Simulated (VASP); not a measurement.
# Na2PdC2 (P-3m1) in VASP: further runs

One crystal, Na2PdC2, is run at these levels: PBE; tasks: single point.

Everything below comes from runs of VASP 6.6.1. Logs are shortened: lines on timing, memory, paths and dates and some standing lists are left out, and cuts for length are marked.

## (1) The structure

Symmetry: P-3m1, No. 164, trigonal system. Conventional cell: a = 4.512 Å, b = 4.512 Å, c = 5.283 Å, α = 90.00°, β = 90.00°, γ = 120.00°. Na (site symmetry 3m) has 3 C at 2.66 Å and 3 Pd at 3.00 Å as nearest neighbours. Pd (site symmetry -3m) has 2 C at 2.01 Å as nearest neighbours. Around C (site symmetry 3m) lie 1 C at 1.27 Å.

The cell comes from a database or a generator and needn't be the stable form of this composition.

## (2) Single point, PBE

The input, INCAR:

```
SYSTEM = Na2PdC2
PREC     = Accurate       ! precision mode
ENCUT    = 520            ! plane-wave cutoff, eV
EDIFF    = 1E-7           ! SCF threshold, eV
ISMEAR   = 0              ! smearing method
SIGMA    = 0.05           ! smearing width, eV
LREAL    = .False.        ! projectors in reciprocal space
LASPH    = .True.         ! aspherical terms in the spheres
NELM     = 100            ! most SCF steps
ALGO     = Fast           ! electronic algorithm
ISIF     = 2              ! what is computed and relaxed
LWAVE    = .False.        ! write WAVECAR
LCHARG   = .True.         ! write CHGCAR
GGA      = PE             ! functional
LELF     = .True.         ! ELF
LVHAR    = .True.       
NBANDS   = 24             ! bands
```

The input, KPOINTS:

```
regular mesh
0
Gamma
  9 9 6
  0 0 0
```

The input, POSCAR:

```
Na2PdC2
1.0
    4.5120982198      0.0000000000      0.0000000000
   -2.2560491099      3.9075916827      0.0000000000
    0.0000000000      0.0000000000      5.2830010000
Na Pd C
2 1 2
Direct
    0.3333333333      0.6666666667      0.7201010000
    0.6666666667      0.3333333333      0.2798990000
    0.0000000000      0.0000000000      0.0000000000
    0.0000000000      0.0000000000      0.6200800000
    0.0000000000      0.0000000000      0.3799200000
```

Potentials or basis: VASP PAW PBE potentials, release 64 (Na_pv, Pd, C).

The run is started by

```bash
$ cat potpaw_PBE.64/Na_pv/POTCAR potpaw_PBE.64/Pd/POTCAR potpaw_PBE.64/C/POTCAR > POTCAR
$ mpirun -np 1 vasp_std > vasp.out
```

OUTCAR:

```text
SYSTEM = Na2PdC2
   PREC = Accurate
   ENCUT = 520
   EDIFF = 1E-7
   ISMEAR = 0
   LREAL = .False.
   LASPH = .True.
   NELM = 100
   ISIF = 2
   GGA = PE

 ion  position               nearest neighbor table
   1  0.333  0.667  0.720-   3 3.00   3 3.00   3 3.00
   2  0.667  0.333  0.280-   3 3.00   3 3.00   3 3.00
   3  0.000  0.000  0.000-   4 2.01   5 2.01   1 3.00   2 3.00   1 3.00   2 3.00   2 3.00   1 3.00

   4  0.000  0.000  0.620-   5 1.27   3 2.01
   5  0.000  0.000  0.380-   4 1.27   3 2.01

  LATTYP: Found a hexagonal cell.
 ALAT       =     4.5120982198
 C/A-ratio  =     1.1708523934

  Lattice vectors:

 A1 = (   4.5120982198,   0.0000000000,   0.0000000000)
 A2 = (  -2.2560491099,   3.9075916827,   0.0000000000)
 A3 = (   0.0000000000,   0.0000000000,   5.2830010000)

Analysis of symmetry for initial positions (statically):
=====================================================================
 Subroutine PRICEL returns:
 Original cell was already a primitive cell.

 Routine SETGRP: Setting up the symmetry group for a
 hexagonal supercell.

 Subroutine GETGRP returns: Found 12 space group operations
 (whereof 12 operations were pure point group operations)
 out of a pool of 24 trial point group operations.

The static configuration has the point symmetry D_3d.

Analysis of symmetry for dynamics (positions and initial velocities):
=====================================================================
 Subroutine PRICEL returns:
 Original cell was already a primitive cell.

 Routine SETGRP: Setting up the symmetry group for a
 hexagonal supercell.

 Subroutine GETGRP returns: Found 12 space group operations
 (whereof 12 operations were pure point group operations)
 out of a pool of 24 trial point group operations.

The dynamic configuration has the point symmetry D_3d.

 Subroutine INISYM returns: Found 12 space group operations
 (whereof 12 operations are pure point group operations),
 and found     1 'primitive' translations

----------------------------------------------------------------------------------------

                                     Primitive cell

  volume of cell :      93.1469

  direct lattice vectors                    reciprocal lattice vectors
     4.512098220  0.000000000  0.000000000     0.221626381  0.127956051  0.000000000
    -2.256049110  3.907591683  0.000000000     0.000000000  0.255912102  0.000000000
     0.000000000  0.000000000  5.283001000     0.000000000  0.000000000  0.189286354

[... 93 lines left out ...]
   IBRION =     -1    ionic relax: 0-MD 1-quasi-New 2-CG
   NFREE  =      0    steps in history (QN), initial steepest desc. (CG)
   ISIF   =      2    stress and relaxation
   ISYM   =      2    0-nonsym 1-usesym 2-fastsym
   POTIM  = 0.5000    time-step for ionic-motion
   TEBEG  =    0.0;   TEEND  =   0.0 temperature during run
   PSTRESS=    0.0 pullay stress
   NELECT =      32.0000    total number of electrons
   NUPDOWN=      -1.0000    fix difference up-down
   EMIN   =  10.00;   EMAX   =-10.00  energy-range for DOS
   EFERMI =   0.00;   METHOD = LEGACY
   ISMEAR =     0;   SIGMA  =   0.05  broadening in eV -4-tet -1-fermi 0-gaus
   EFERMI_NEDOS =   21; number of points for ismear=-14 and -15
   IALGO  =     68    algorithm
   IMIX   =      4    mixing-type and parameters
     AMIX     =   0.40;   BMIX     =  1.00
     AMIX_MAG =   1.60;   BMIX_MAG =  1.00
  volume/ion in A,a.u.               =      18.63       125.72
  Fermi-wavevector in a.u.,A,eV,Ry     =   1.146574  2.166710 17.886648  1.314632
  Thomas-Fermi vector in A             =   2.283258
   LORBIT       =      0    0 simple, 1 ext, 2 COOP (PROOUT), +10 PAW based schemes
   GGA     = PE    functional components
   LHFCALC =     F    Hartree Fock is set to
   AEXX    =    0.0000 exact exchange contribution
   IVDW    =     0    specifies the selected vdW correction
   LEPSILON=     F    determine dielectric tensor
   LRPA    =     F    only Hartree local field effects (RPA)
 non-spin polarized calculation
 RMM-DIIS sequential band-by-band and
 Gauss-broadening in eV      SIGMA  =   0.05
  energy-cutoff  :      520.00
  volume of cell :       93.15
 maximum number of plane-waves:      2552
 NGX is ok and might be reduce to    36
   NGX = 17   NGY = 17   NGZ = 19

 number of electron      32.0000000 magnetization

 Free energy of the ion-electron system (eV)
  ---------------------------------------------------
  ext. energy  EPLUGINS =         0.00000000
  ---------------------------------------------------
  free energy    TOTEN  =       -26.17634101 eV

  energy without entropy =      -26.17634101  energy(sigma->0) =      -26.17634101

 E-fermi :   1.7578     XC(G=0):  -8.5219

 val. band max:        1.4656374758   @ k =   0.0000   0.0000   0.5000
 cond. band min:       2.4374065791   @ k =   0.4444   0.1111   0.5000
 fundamental gap:      0.9717691033
 Fermi energy:         1.7578293284

 k-point     1 :       0.0000    0.0000    0.0000
  band No.  band energies     occupation
      1     -21.6829      2.00000
      2     -21.6516      2.00000
      3     -21.6315      2.00000
      4     -21.6315      2.00000
      5     -21.6181      2.00000
      6     -21.6181      2.00000
[... 637 lines left out ...]
     23       9.5135      0.00000
     24      10.9140      0.00000

 [... further k-points ...]

------------------------ aborting loop because EDIFF is reached ----------------------------------------

  FORCE on cell =-STRESS in cart. coord.  units (eV):
  Direction    XX          YY          ZZ          XY          YZ          ZX
  --------------------------------------------------------------------------------------
  -------------------------------------------------------------------------------------
  Total       -0.0203064     -0.0203064     -0.6243892      0.0000000      0.0000000      0.0000000
  in kB       -0.3492817     -0.3492817    -10.7398333      0.0000000      0.0000000      0.0000000
  external PRESSURE =      -3.8127989 kB  Pullay stress =       0.0000000 kB

 VOLUME and BASIS-vectors are now :
 -----------------------------------------------------------------------------
  energy-cutoff  :      520.00
  volume of cell :       93.15
      direct lattice vectors                 reciprocal lattice vectors
     4.512098220  0.000000000  0.000000000     0.221626381  0.127956051  0.000000000
    -2.256049110  3.907591683  0.000000000     0.000000000  0.255912102  0.000000000
     0.000000000  0.000000000  5.283001000     0.000000000  0.000000000  0.189286354

 POSITION                                       TOTAL-FORCE (eV/Angst)
 -----------------------------------------------------------------------------------
     -0.00000      2.60506      3.80429         0.000000     -0.000000      0.004865
      2.25605      1.30253      1.47871        -0.000000      0.000000     -0.004865
      0.00000      0.00000      0.00000         0.000000      0.000000      0.000000
      0.00000      0.00000      3.27588        -0.000000     -0.000000      0.125980
      0.00000      0.00000      2.00712         0.000000      0.000000     -0.125980
 -----------------------------------------------------------------------------------
    total drift:                               -0.000000      0.000000      0.000000

  FREE ENERGIE OF THE ION-ELECTRON SYSTEM (eV)
  ---------------------------------------------------
  free  energy   TOTEN  =       -26.1763410104 eV

  energy  without entropy=      -26.1763410104  energy(sigma->0) =      -26.17634101
```

OSZICAR:

```text
N       E                     dE             d eps       ncg     rms          rms(c)
DAV:   1     0.276138647404E+03    0.27614E+03   -0.15444E+04  2976   0.139E+03
DAV:   2    -0.683692213260E+01   -0.28298E+03   -0.26211E+03  3224   0.386E+02
DAV:   3    -0.291372612346E+02   -0.22300E+02   -0.21760E+02  3832   0.109E+02
DAV:   4    -0.298218427054E+02   -0.68458E+00   -0.68362E+00  3328   0.204E+01
DAV:   5    -0.298411362700E+02   -0.19294E-01   -0.19290E-01  3992   0.312E+00    0.124E+01
RMM:   6    -0.266121414092E+02    0.32290E+01   -0.59549E+00  3423   0.998E+00    0.570E+00
RMM:   7    -0.262140446243E+02    0.39810E+00   -0.18229E+00  3554   0.673E+00    0.331E+00
RMM:   8    -0.261786267345E+02    0.35418E-01   -0.31834E-01  4170   0.309E+00    0.156E+00
RMM:   9    -0.261739327139E+02    0.46940E-02   -0.67781E-02  3704   0.187E+00    0.235E-01
RMM:  10    -0.261755376715E+02   -0.16050E-02   -0.23590E-02  4270   0.876E-01    0.181E-01
RMM:  11    -0.261760989041E+02   -0.56123E-03   -0.29788E-03  4283   0.385E-01    0.628E-02
RMM:  12    -0.261763274639E+02   -0.22856E-03   -0.88793E-04  3921   0.193E-01    0.349E-02
RMM:  13    -0.261763345258E+02   -0.70619E-05   -0.21388E-04  4810   0.956E-02    0.150E-02
RMM:  14    -0.261763409580E+02   -0.64321E-05   -0.46500E-05  4350   0.384E-02    0.515E-03
RMM:  15    -0.261763410599E+02   -0.10191E-06   -0.10059E-05  4115   0.175E-02    0.556E-03
RMM:  16    -0.261763410406E+02    0.19284E-07   -0.20267E-06  3867   0.766E-03    0.193E-03
RMM:  17    -0.261763410104E+02    0.30177E-07   -0.37207E-07  3245   0.342E-03
   1 F= -.26176341E+02 E0= -.26176341E+02  d E =-.255157E-18
```

Run time: 2.9 min. Hardware: 1 thread of Intel Xeon Platinum 8488C (Sapphire Rapids), shared host; peak memory 0.31 GiB.

Results:

| Quantity | Value |
| --- | --- |
| Free energy | -26.1763 eV |
| Pressure | -0.4 GPa |
| Largest force | 0.126 eV/Å |
| Band gap on the k mesh | 0.97 eV, indirect (least direct gap 1.05 eV) |

Forces on the atoms (eV/Å):
```
Na   0.000  0.000  0.005
Na   0.000  0.000 -0.005
Pd   0.000  0.000  0.000
C    0.000  0.000  0.126
C    0.000  0.000 -0.126
```

Stress tensor (GPa, compression positive):
```
-0.03  0.00  0.00
 0.00 -0.03  0.00
 0.00  0.00 -1.07
```

Levels at points of the mesh, in eV from the valence-band top:
```
           k point  band 13  band 14  band 15  band 16  band 17  band 18  band 19  band 20
(0.00, 0.00, 0.00)    -1.85    -1.85    -1.15    -1.15     4.27     5.99     5.99     6.05
(0.00, 0.00, 0.50)    -1.15    -1.15     0.00     0.00     3.61     3.66     3.66     4.70
```

Caveat: an odd mesh through Γ misses points on the zone boundary, where band edges often lie.

## (3) Single point, PBE

The input, INCAR:

```
ALGO = Fast
EDIFF = 1E-6
ENCUT = 520
GGA = PE
ISIF = 2
ISMEAR = 0
LASPH = T
LCHARG = F
LREAL = F
LWAVE = F
NBANDS = 24
NELM = 100
PREC = Accurate
SIGMA = 0.05
```

The input, KPOINTS:

```
k-points
0
Gamma
  9 9 6
```

POSCAR is that of step 2.

Potentials or basis: VASP PAW PBE potentials, release 64 (Na_pv, Pd, C).

The run is started by

```bash
$ cat potpaw_PBE.64/Na_pv/POTCAR potpaw_PBE.64/Pd/POTCAR potpaw_PBE.64/C/POTCAR > POTCAR
$ mpirun -np 1 vasp_std > vasp.out
```

Run time: 61 s. Hardware: 1 thread of Intel Xeon 6975P-C (Granite Rapids), shared host; peak memory 0.3 GiB.

It converged, with:

```yaml
Free_energy: -26.1763 eV
Pressure: -0.4 GPa
Largest_force: 0.125 eV/Å
Band_gap_on_the_k_mesh: 0.97 eV, indirect (least direct gap 1.05 eV)
```

Forces in eV/Å, atoms in the order of the input:
```
Na   0.000  0.000  0.005
Na   0.000  0.000 -0.005
Pd   0.000  0.000  0.000
C    0.000  0.000  0.125
C    0.000  0.000 -0.125
```

Stress tensor (GPa, compression positive):
```
-0.03  0.00  0.00
 0.00 -0.03  0.00
 0.00  0.00 -1.07
```

Levels at points of the mesh, in eV from the valence-band top:
| k point | band 12 | band 13 | band 14 | band 15 | band 16 | band 17 | band 18 | band 19 | band 20 | band 21 |
| --- | --- | --- | --- | --- | --- | --- | --- | --- | --- | --- |
| (0.00, 0.00, 0.00) | -1.98 | -1.85 | -1.85 | -1.15 | -1.15 | 4.27 | 5.99 | 5.99 | 6.05 | 7.06 |
| (0.00, 0.00, 0.50) | -1.90 | -1.15 | -1.15 | 0.00 | 0.00 | 3.61 | 3.66 | 3.66 | 4.70 | 8.31 |

Caveat: an odd mesh through Γ misses points on the zone boundary, where band edges often lie.
